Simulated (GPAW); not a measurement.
Runs of GPAW 26.7.0 on Cl. Symmetry: Cmce, No. 64, orthorhombic system. Conventional cell: a = 6.290 Å, b = 4.500 Å, c = 8.210 Å, α = 90.00°, β = 90.00°, γ = 90.00°. Around Cl (site symmetry m) lie 1 Cl at 2.02 Å. 

| task | level | potentials or basis | cell | k mesh | cutoff (eV) | maxiter | optimizer | fmax | max steps | band path | gap on the mesh (eV) | pressure (GPa) | largest force (eV/Å) |
| --- | --- | --- | --- | --- | --- | --- | --- | --- | --- | --- | --- | --- | --- |
| relaxation of cell and atoms | LDA | the program's PAW data sets (release 1.2.1) made for this functional, pw | relaxed | 5 × 5 × 3 | 600 | 150 | FIRE | 0.01 eV/Å | 100 | - | 1.79 | 0.0 | - |
| single point | PBEsol | PAW data sets generated in the run's folder for this functional, pw | as given | 7 × 7 × 4 | 600 | 150 | - | - | - | - | 2.43 | -0.9 | 0.12 |
| single point | TB-mBJ | GPAW PAW data sets for LDA (gpaw-data 1.2.1), pw | as given | 6 × 6 × 4 | 600 | 150 | - | - | - | - | 3.81 | - | - |
| band structure | TASK | GPAW PAW data sets (gpaw-data 1.2.1), pw | as given | 5 × 5 × 3 | 600 | 150 | - | - | - | GXSRAZGYX1A1TY,ZT | 3.26 | 5.2 | 0.34 |
| band structure | PBEsol | PAW data sets generated in the run's folder for this functional, pw | as given | 5 × 5 × 3 | 600 | 150 | - | - | - | GXSRAZGYX1A1TY,ZT | 2.43 | -0.9 | 0.12 |
| single point | PBEsol | PAW data sets generated in the run's folder for this functional, pw | atoms moved at random, drawn with an rms of 0.05 Å | 7 × 7 × 4 | 600 | 150 | - | - | - | - | 2.55 | 0.1 | 0.62 |
| single point | LDA | the program's PAW data sets (release 1.2.1) made for this functional, pw | as given | 6 × 6 × 3 | 450 | 120 | - | - | - | - | (a) | (b) | (c) |

Alike in all rows: no spin polarisation; smearing fermi-dirac 0.05 eV.

Task: Fill in the values left out.

Result: (a) 2.33; (b) -2.6; (c) 0.14.

Caveats: an odd mesh through Γ misses points on the zone boundary, where band edges often lie (some runs); the PAW data sets were made with another functional, which shifts forces and pressure a little (some runs); the real-space grid changes only in steps as the cell moves (some runs); a model potential gives levels but no total energy (some runs); the cutoff is short for stress and forces, so pressures can be off by a GPa or more (some runs).

Runs at the PBE level aren't shown here.

Wall time of the runs with 4 atoms in the input, where recorded: LDA single point, 24 s; PBEsol band structure, 1.9 min; PBEsol single point (2 runs), 1.7 to 3.2 min each; TB-mBJ single point, 6.1 min; TASK band structure, 7.6 min. They ran on one thread of Arm Neoverse V1 or Arm Neoverse V2. This isn't a like-for-like benchmark. The hosts were shared with other jobs, which can slow a run.
